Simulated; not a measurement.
**Si$_{7}$Ge: consecutive steps of a trajectory**

Level of theory: DFT PBE, scalar-relativistic, plane waves, PAW. Cutoff 420 eV, shifted (0.5, 0.5, 0.5 steps) 2×2×2 k-points, Fermi–Dirac smearing of 0.039 eV. The mesh is coarse. No spin polarisation.

16 atoms, starting at 1.01 times the perfect crystal's volume (space group P-43m, the cell as given, not relaxed at this level); Langevin thermostat and barostat at 450 K (friction 0.005 fs⁻¹), target pressure 0 GPa; 38 steps of 1.5 fs. The run is short and not equilibrated. The steps keep the starting cell's plane waves.

Positions in Å, velocities in 0.01 Å/fs, forces in eV/Å; dE is the potential energy from the first frame shown.

```xyz
16
Lattice="-5.5003 5.5003 0.0000 0.0000 5.5003 -5.5003 -5.5003 0.0000 -5.5003" Properties=species:S:1:pos:R:3:v100:R:3:forces:R:3 pbc="T T T" time_fs=19.50 dE_eV=0.0000 T_K=179
Si   -4.1182    6.9044   -4.1800    0.0898    0.1360   -0.0087    0.6941   -0.0527    0.9873
Si   -4.1958    1.3361   -4.1108   -0.5171   -0.0782    0.2692    0.3324    0.3979    0.9487
Si    0.0757    2.7541   -2.7256    0.4753    0.0228    0.2038    0.3770   -0.1903    0.2989
Si   -5.5582    2.7751   -2.6847   -0.3160   -0.1236   -0.0050   -0.2817   -0.6546   -0.6791
Si   -2.7979    2.7526   -0.0639   -0.2254    0.0449   -0.2875    0.3553    0.3008   -0.0094
Si   -2.7132    2.6435   -5.3791   -0.2547   -0.3009    0.5696   -0.8536    1.0478   -0.2621
Si   -2.7260    5.4715   -2.7781    0.0216   -0.2361   -0.0650   -0.2662   -0.1494   -0.1691
Si   -2.7687   -0.0499   -2.7528    0.0179   -0.0007    0.0085    0.4160    0.5326   -0.3215
Si   -6.9856    6.9070   -6.8439   -0.0904    0.0219   -0.0174    0.8942   -0.7378   -0.4858
Si   -1.3649    1.4076   -1.4143    0.0089    0.1027   -0.2660   -0.8664    0.0982   -0.5316
Si   -6.8866    4.0917   -4.1587   -0.0850   -0.1925   -0.1602   -0.2625   -0.0534    0.2536
Si   -1.2706    4.0133   -4.1029    0.3555   -0.2195    0.2593   -0.8936    0.8658    0.0274
Si   -4.0843    4.1618   -6.8375    0.1470    0.0008    0.4049    0.4949   -1.1280    0.2220
Si   -4.2101    4.1392   -1.4004   -0.0429    0.0361   -0.1608    1.0719    0.2159   -0.2389
Ge   -5.4475    5.5068   -5.4755    0.1124    0.0673    0.1127   -1.1176    0.0999   -0.4600
Ge   -0.0452    0.0418   -0.0445   -0.1360    0.2447   -0.2883   -0.0941   -0.5926    0.4195
16
Lattice="-5.5034 5.5034 0.0000 0.0000 5.5034 -5.5034 -5.5034 0.0000 -5.5034" Properties=species:S:1:pos:R:3:v100:R:3:forces:R:3 pbc="T T T" time_fs=21.00 dE_eV=0.0004 T_K=198
Si   -4.1188    6.9099   -4.1819    0.1458    0.0746    0.0619    0.6954   -0.0781    0.9802
Si   -4.2063    1.3361   -4.1089   -0.5740   -0.0183    0.2956    0.3703    0.3693    0.9308
Si    0.0827    2.7556   -2.7234    0.4411   -0.0207    0.2889    0.3573   -0.1782    0.2924
Si   -5.5666    2.7739   -2.6868   -0.3915   -0.2412   -0.0670   -0.2525   -0.5960   -0.6452
Si   -2.8031    2.7547   -0.0684   -0.2495    0.0343   -0.3102    0.3845    0.2892    0.0000
Si   -2.7190    2.6411   -5.3741   -0.3062   -0.2196    0.5126   -0.7789    1.0484   -0.2985
Si   -2.7273    5.4705   -2.7812   -0.0016   -0.3092   -0.1365   -0.2337   -0.1094   -0.1644
Si   -2.7700   -0.0499   -2.7546    0.0231    0.0003   -0.0427    0.3929    0.5006   -0.3259
Si   -6.9905    6.9111   -6.8482   -0.0414    0.0013   -0.0437    0.8315   -0.7489   -0.4303
Si   -1.3659    1.4098   -1.4196   -0.0433    0.0739   -0.3298   -0.8793    0.1115   -0.5196
Si   -6.8917    4.0906   -4.1638   -0.0841   -0.2590   -0.2032   -0.2702   -0.0167    0.2529
Si   -1.2663    4.0126   -4.1016    0.3102   -0.1691    0.2207   -0.9143    0.8673   -0.0195
Si   -4.0838    4.1640   -6.8350    0.2175   -0.0085    0.4411    0.5176   -1.1133    0.2024
Si   -4.2123    4.1425   -1.4041    0.0627    0.0982   -0.2365    1.0087    0.2033   -0.2435
Ge   -5.4494    5.5110   -5.4771    0.0474    0.0832    0.0878   -1.1393    0.1001   -0.4559
Ge   -0.0474    0.0457   -0.0486   -0.1580    0.2730   -0.2561   -0.0897   -0.6493    0.4441
16
Lattice="-5.5063 5.5063 0.0000 0.0000 5.5063 -5.5063 -5.5063 0.0000 -5.5063" Properties=species:S:1:pos:R:3:v100:R:3:forces:R:3 pbc="T T T" time_fs=22.50 dE_eV=-0.0092 T_K=186
Si   -4.1189    6.9149   -4.1826    0.1255    0.1214    0.1355    0.6910   -0.1035    0.9560
Si   -4.2163    1.3369   -4.1061   -0.4612    0.0369    0.3516    0.4038    0.3313    0.8973
Si    0.0895    2.7563   -2.7204    0.4643   -0.0797    0.3005    0.3261   -0.1517    0.2746
Si   -5.5759    2.7714   -2.6896   -0.4560   -0.2724   -0.1204   -0.1996   -0.5174   -0.5928
Si   -2.8075    2.7564   -0.0735   -0.1516    0.0016   -0.3609    0.4028    0.2775    0.0208
Si   -2.7250    2.6394   -5.3697   -0.3063   -0.1809    0.4345   -0.6998    1.0399   -0.3335
Si   -2.7290    5.4688   -2.7841   -0.0315   -0.2913   -0.0597   -0.1911   -0.0646   -0.1663
Si   -2.7703   -0.0495   -2.7568    0.1225    0.0581   -0.0590    0.3584    0.4574   -0.3267
Si   -6.9948    6.9141   -6.8527   -0.0499   -0.0730   -0.0779    0.7580   -0.7562   -0.3671
Si   -1.3679    1.4114   -1.4249   -0.1271    0.0458   -0.2864   -0.8748    0.1235   -0.5045
Si   -6.8962    4.0887   -4.1686   -0.0422   -0.2765   -0.1518   -0.2819    0.0248    0.2440
Si   -1.2627    4.0124   -4.1009    0.2560   -0.1300    0.1553   -0.9208    0.8529   -0.0505
Si   -4.0827    4.1657   -6.8322    0.2184   -0.0542    0.4024    0.5320   -1.0859    0.1794
Si   -4.2125    4.1460   -1.4086    0.1872    0.0746   -0.2694    0.9089    0.1787   -0.2405
Ge   -5.4517    5.5152   -5.4786    0.0140    0.0953    0.0949   -1.1434    0.0973   -0.4482
Ge   -0.0500    0.0497   -0.0521   -0.1772    0.2618   -0.2120   -0.0698   -0.7042    0.4580
16
Lattice="-5.5088 5.5088 0.0000 0.0000 5.5088 -5.5088 -5.5088 0.0000 -5.5088" Properties=species:S:1:pos:R:3:v100:R:3:forces:R:3 pbc="T T T" time_fs=24.00 dE_eV=-0.0244 T_K=180
Si   -4.1186    6.9193   -4.1819    0.1685    0.0376    0.2195    0.6859   -0.1271    0.9141
Si   -4.2252    1.3387   -4.1031   -0.4647    0.1132    0.3050    0.4334    0.2813    0.8585
Si    0.0965    2.7567   -2.7171    0.4631   -0.0403    0.3090    0.2755   -0.1233    0.2516
Si   -5.5851    2.7683   -2.6921   -0.4230   -0.3208   -0.0463   -0.1329   -0.4288   -0.5376
Si   -2.8105    2.7577   -0.0785   -0.0711   -0.0097   -0.2979    0.4012    0.2648    0.0527
Si   -2.7305    2.6386   -5.3659   -0.2505   -0.0975    0.4038   -0.6263    1.0224   -0.3681
Si   -2.7311    5.4665   -2.7865   -0.0798   -0.3559   -0.0794   -0.1395   -0.0165   -0.1743
Si   -2.7696   -0.0492   -2.7585    0.1434   -0.0160    0.0031    0.3076    0.4112   -0.3320
Si   -6.9985    6.9163   -6.8571   -0.0143   -0.0594   -0.0909    0.6815   -0.7638   -0.2984
Si   -1.3712    1.4128   -1.4301   -0.2330    0.0528   -0.3191   -0.8409    0.1326   -0.4898
Si   -6.9002    4.0861   -4.1729   -0.0577   -0.3164   -0.1567   -0.2894    0.0690    0.2346
Si   -1.2600    4.0127   -4.1007    0.1842   -0.0877    0.1267   -0.9115    0.8312   -0.0666
Si   -4.0815    4.1664   -6.8293    0.1966   -0.1125    0.4078    0.5462   -1.0444    0.1592
Si   -4.2112    4.1492   -1.4130    0.2553    0.1029   -0.2176    0.7880    0.1450   -0.2311
Ge   -5.4543    5.5189   -5.4796   -0.0183    0.0640    0.1120   -1.1356    0.0944   -0.4396
Ge   -0.0525    0.0536   -0.0553   -0.1621    0.2458   -0.2110   -0.0432   -0.7480    0.4668
16
Lattice="-5.5116 5.5116 0.0000 0.0000 5.5116 -5.5116 -5.5116 0.0000 -5.5116" Properties=species:S:1:pos:R:3:v100:R:3:forces:R:3 pbc="T T T" time_fs=25.50 dE_eV=-0.0445 T_K=196
Si   -4.1180    6.9236   -4.1804    0.1911    0.0670    0.2507    0.6738   -0.1506    0.8589
Si   -4.2333    1.3406   -4.0997   -0.3244    0.0466    0.4299    0.4591    0.2313    0.8070
Si    0.1036    2.7576   -2.7140    0.4783   -0.0168    0.2831    0.2142   -0.0969    0.2277
Si   -5.5943    2.7645   -2.6953   -0.4256   -0.3659   -0.1934   -0.0558   -0.3263   -0.4695
Si   -2.8121    2.7584   -0.0830    0.0546   -0.0712   -0.2912    0.3756    0.2591    0.0876
Si   -2.7352    2.6388   -5.3625   -0.1996   -0.0565    0.4129   -0.5614    0.9900   -0.4016
Si   -2.7334    5.4636   -2.7892   -0.0410   -0.4017   -0.1013   -0.0855    0.0461   -0.1737
Si   -2.7691   -0.0485   -2.7598    0.1126    0.1154    0.0004    0.2551    0.3515   -0.3356
Si   -7.0021    6.9189   -6.8621   -0.0016   -0.0707   -0.0995    0.6028   -0.7766   -0.2324
Si   -1.3761    1.4149   -1.4355   -0.3189    0.1373   -0.3052   -0.7745    0.1307   -0.4719
Si   -6.9043    4.0832   -4.1771   -0.0207   -0.3434   -0.1213   -0.2953    0.1197    0.2298
Si   -1.2585    4.0140   -4.1010    0.0987   -0.0041    0.1063   -0.8804    0.8006   -0.0738
Si   -4.0801    4.1664   -6.8257    0.2574   -0.1707    0.5344    0.5582   -0.9919    0.1291
Si   -4.2090    4.1535   -1.4168    0.3209    0.1761   -0.1972    0.6552    0.0899   -0.2215
Ge   -5.4575    5.5224   -5.4808   -0.0386    0.0297    0.0876   -1.1190    0.0982   -0.4245
Ge   -0.0549    0.0573   -0.0578   -0.1459    0.2493   -0.1249   -0.0220   -0.7747    0.4647
16
Lattice="-5.5143 5.5143 0.0000 0.0000 5.5143 -5.5143 -5.5143 0.0000 -5.5143" Properties=species:S:1:pos:R:3:v100:R:3:forces:R:3 pbc="T T T" time_fs=27.00 dE_eV=-0.0652 T_K=207
Si   -4.1173    6.9277   -4.1790    0.1691    0.0260    0.2083    0.6633   -0.1786    0.8013
Si   -4.2397    1.3419   -4.0952   -0.2505    0.0420    0.4285    0.4669    0.1870    0.7388
Si    0.1109    2.7582   -2.7114    0.4769   -0.0848    0.2469    0.1470   -0.0671    0.2128
Si   -5.6040    2.7603   -2.6993   -0.4953   -0.3735   -0.1651    0.0360   -0.2206   -0.3883
Si   -2.8124    2.7584   -0.0873    0.0809   -0.1105   -0.2766    0.3282    0.2688    0.1278
Si   -2.7392    2.6396   -5.3586   -0.1455   -0.0120    0.4523   -0.5028    0.9463   -0.4368
Si   -2.7349    5.4605   -2.7923    0.0188   -0.3617   -0.1278   -0.0408    0.1103   -0.1680
Si   -2.7684   -0.0470   -2.7616    0.1521    0.0817   -0.0471    0.2033    0.2735   -0.3237
Si   -7.0053    6.9210   -6.8666    0.0332   -0.0987   -0.0543    0.5219   -0.7856   -0.1717
Si   -1.3822    1.4178   -1.4402   -0.4138    0.1494   -0.2259   -0.6817    0.1187   -0.4663
Si   -6.9081    4.0799   -4.1811   -0.0384   -0.3647   -0.1458   -0.3023    0.1773    0.2220
Si   -1.2573    4.0158   -4.1017    0.1467   -0.0294    0.0753   -0.8380    0.7677   -0.0724
Si   -4.0782    4.1653   -6.8212    0.2739   -0.2388    0.5137    0.5646   -0.9277    0.0880
Si   -4.2062    4.1577   -1.4204    0.3196    0.1205   -0.1897    0.5165    0.0291   -0.2126
Ge   -5.4612    5.5260   -5.4823   -0.0970    0.0826    0.0722   -1.0913    0.0951   -0.4079
Ge   -0.0577    0.0612   -0.0599   -0.2231    0.2651   -0.1463    0.0093   -0.7941    0.4570
16
Lattice="-5.5168 5.5168 0.0000 0.0000 5.5168 -5.5168 -5.5168 0.0000 -5.5168" Properties=species:S:1:pos:R:3:v100:R:3:forces:R:3 pbc="T T T" time_fs=28.50 dE_eV=-0.0835 T_K=197
Si   -4.1160    6.9311   -4.1773    0.2521    0.0125    0.2662    0.6428   -0.2059    0.7423
Si   -4.2447    1.3434   -4.0907   -0.1742    0.0752    0.4134    0.4631    0.1460    0.6684
Si    0.1179    2.7586   -2.7089    0.4547   -0.0324    0.2466    0.0817   -0.0420    0.2015
Si   -5.6141    2.7562   -2.7033   -0.5147   -0.3292   -0.2065    0.1355   -0.1231   -0.3070
Si   -2.8125    2.7575   -0.0912    0.0737   -0.1848   -0.2442    0.2787    0.2868    0.1670
Si   -2.7424    2.6416   -5.3546   -0.1124    0.1210    0.4025   -0.4518    0.8919   -0.4708
Si   -2.7359    5.4580   -2.7959    0.0144   -0.2975   -0.1841   -0.0040    0.1604   -0.1503
Si   -2.7670   -0.0455   -2.7638    0.2027    0.1233   -0.0843    0.1425    0.1929   -0.3059
Si   -7.0085    6.9227   -6.8705   -0.0356   -0.0885   -0.0509    0.4449   -0.7892   -0.1168
Si   -1.3891    1.4203   -1.4449   -0.4105    0.1030   -0.3163   -0.5769    0.1081   -0.4618
Si   -6.9120    4.0765   -4.1848   -0.0615   -0.3353   -0.0997   -0.3040    0.2333    0.2060
Si   -1.2558    4.0176   -4.1023    0.1257    0.0346    0.0831   -0.7933    0.7392   -0.0668
Si   -4.0754    4.1635   -6.8168    0.3329   -0.2576    0.4804    0.5614   -0.8505    0.0489
Si   -4.2032    4.1612   -1.4232    0.3262    0.0972   -0.0958    0.3825   -0.0231   -0.2107
Ge   -5.4652    5.5297   -5.4839   -0.1070    0.0750    0.0419   -1.0530    0.0825   -0.3927
Ge   -0.0609    0.0650   -0.0618   -0.1982    0.2402   -0.0978    0.0499   -0.8074    0.4487
```

Q: What is the next frame? The thermostat's random kicks make it one of many possible.

A:
```xyz
16
Lattice="-5.5193 5.5193 0.0000 0.0000 5.5193 -5.5193 -5.5193 0.0000 -5.5193" Properties=species:S:1:pos:R:3:v100:R:3:forces:R:3 pbc="T T T" time_fs=30.00 dE_eV=-0.1018 T_K=201
Si   -4.1142    6.9341   -4.1749    0.2318   -0.0274    0.3097    0.6134   -0.2272    0.6728
Si   -4.2488    1.3454   -4.0862   -0.1112    0.1063    0.4334    0.4526    0.1072    0.5887
Si    0.1250    2.7595   -2.7062    0.4839   -0.0112    0.2724    0.0111   -0.0268    0.1819
Si   -5.6241    2.7523   -2.7073   -0.4919   -0.3591   -0.1661    0.2396   -0.0297   -0.2239
Si   -2.8126    2.7564   -0.0946    0.0837   -0.1176   -0.2023    0.2319    0.3001    0.2027
Si   -2.7453    2.6452   -5.3521   -0.1130    0.2070    0.2512   -0.4061    0.8254   -0.4876
Si   -2.7360    5.4565   -2.8004    0.1364   -0.2296   -0.2526    0.0192    0.1997   -0.1136
Si   -2.7657   -0.0437   -2.7656    0.1302    0.1081    0.0030    0.0834    0.1100   -0.2986
Si   -7.0117    6.9247   -6.8743    0.0261   -0.0601   -0.0471    0.3775   -0.7943   -0.0668
Si   -1.3964    1.4224   -1.4508   -0.4743    0.0993   -0.3728   -0.4617    0.1036   -0.4372
Si   -6.9162    4.0727   -4.1875   -0.0912   -0.4088   -0.0059   -0.2997    0.2965    0.1780
Si   -1.2550    4.0202   -4.1027    0.0592    0.0709    0.1054   -0.7376    0.7068   -0.0657
Si   -4.0721    4.1610   -6.8131    0.3456   -0.3219    0.4175    0.5458   -0.7596    0.0185
Si   -4.1998    4.1646   -1.4253    0.3692    0.1049   -0.1028    0.2542   -0.0681   -0.2158
Ge   -5.4690    5.5332   -5.4859   -0.0765    0.0733    0.0182   -1.0143    0.0646   -0.3704
Ge   -0.0640    0.0685   -0.0632   -0.2221    0.2224   -0.0919    0.0905   -0.8084    0.4370
```

Wall times with 16 atoms in the input: PBE single point, 4.3 s; PBE dynamics run, 85 s. They ran on 4 threads (processor not recorded). Launch command: `dft run input.yaml --threads 4 --pin off --max-ram 5120MiB --backend cpu --events-out ev --progress --plain --runs-dir out`. The times give a sense of scale, and aren't a controlled comparison. The program was a development build.
